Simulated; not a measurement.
## EuS under changes of volume

One of the cells (26.424 Å³/atom); the others are scaled copies at fixed shape and fractional positions:

```
CELL_PARAMETERS angstrom
0.00000 2.97850 2.97850
2.97850 0.00000 2.97850
2.97850 2.97850 0.00000
ATOMIC_POSITIONS crystal
Eu 0.00000 0.00000 0.00000
S 0.50000 0.50000 0.50000
```

```yaml
Program: an electronic-structure code
Functional: PBEsol
Dispersion: D3(BJ)
Potentials_or_basis: built-in PAW
Cutoff: "420 eV (not typed: the program's choice for these potentials)"
k_mesh: 8 × 8 × 8
Occupations: fermi-dirac, width 0.05 eV
Spin: collinear spin, ferromagnetic start
Starting_moments: "[7.0, 0.0] μB"
```

```tsv
volume (Å³/atom)	energy over the lowest point (meV/atom)	pressure (GPa)	moment (μB per cell)
24.838	0.00	-5.4	6.96
25.367	19.11	-6.2	6.96
25.895	40.86	-7.0	6.97
26.424	64.84	-7.6	6.98
26.952	?	?	?
27.481	118.45	-8.7	6.99
28.009	147.65	-9.1	6.99
```

**Question.** What does the run at 26.952 Å³/atom give?

**Answer.** Energy over the lowest point 90.78 meV/atom; pressure -8.2 GPa; moment 6.98 μB per cell.

Worked out: A Birch-Murnaghan fit of order 3 (a polynomial in V^(-2/3)) to the other rows has no minimum within the range. It gives 90.76 meV/atom at 26.952 Å³/atom, against the run's 90.78, and -dE/dV = -8.1 GPa, against -8.2. A straight line through the other rows of the moment, of slope 0.0109 μB per Å³/atom, gives 6.98 μB, against the run's 6.98.

Energies are extrapolated to zero smearing.

Caveats: a cell with one magnetic atom can't hold antiferromagnetic order, which such compounds often take; without U or exact exchange the f levels are misplaced, which can close gaps and shift moments and volumes; pairwise dispersion overbinds metals, which lowers pressure and volume; the PAW data sets come from PBE, with cores solved anew for the run's functional, which leaves a small shift of forces and pressure.

Cost: 7 timed runs behind this (PBEsol+D3(BJ) single point; inputs of 2 atoms) took 3.4 to 4 s of wall time each (median 3.5 s), on 2 threads of Arm Neoverse V1. Launch command: `dft run input.yaml --threads 2 --pin off --max-ram 5120MiB --backend cpu --events-out ev --progress --plain --runs-dir out`. The hosts were shared with other jobs. The program was a development build.
